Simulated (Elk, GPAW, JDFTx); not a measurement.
AgCl: programs and potentials compared

```xyz
2
Lattice="0.0000 2.7350 2.7350 2.7350 0.0000 2.7350 2.7350 2.7350 0.0000" Properties=species:S:1:pos:R:3 pbc="T T T"
Ag    0.0000    0.0000    0.0000
Cl    2.7350    2.7350    2.7350
```

Alike in all runs: task single point; functional PBE; k mesh 8 × 8 × 8; occupations fermi-dirac, width 0.05 eV; no spin polarisation; no spin-orbit coupling. Pressure is positive in compression and, in plane waves, holds the error of the finite cutoff.

```tsv
program and potentials	plane-wave cutoff (eV)	notes	band gap (eV)	pressure (GPa)
GPAW, GPAW PAW data sets (gpaw-data 1.2.1)	600	12 valence electrons an atom on average	0.88	3.99
JDFTx, PseudoDojo-SR-PBE-0.5-standard	1116	13 valence electrons an atom on average	0.91	3.83
Elk, all-electron APW+lo	-	-	0.90	-
```

The band gap spans 0.88 (GPAW, GPAW PAW data sets (gpaw-data 1.2.1)) to 0.91 eV (JDFTx, PseudoDojo-SR-PBE-0.5-standard), with all-electron results at 0.90. The pressure spans 3.83 (JDFTx, PseudoDojo-SR-PBE-0.5-standard) to 3.99 GPa (GPAW, GPAW PAW data sets (gpaw-data 1.2.1)). The gap is indirect and read on the mesh alone.

The functional is the same throughout but for its coding, so the spread measures potentials, basis and numerics; runs on potential files found faulty are left out.

Wall-clock times with 2 atoms in the input: PBE single point in GPAW, 22 s on one thread of Arm Neoverse V1. The hosts were shared with other jobs.
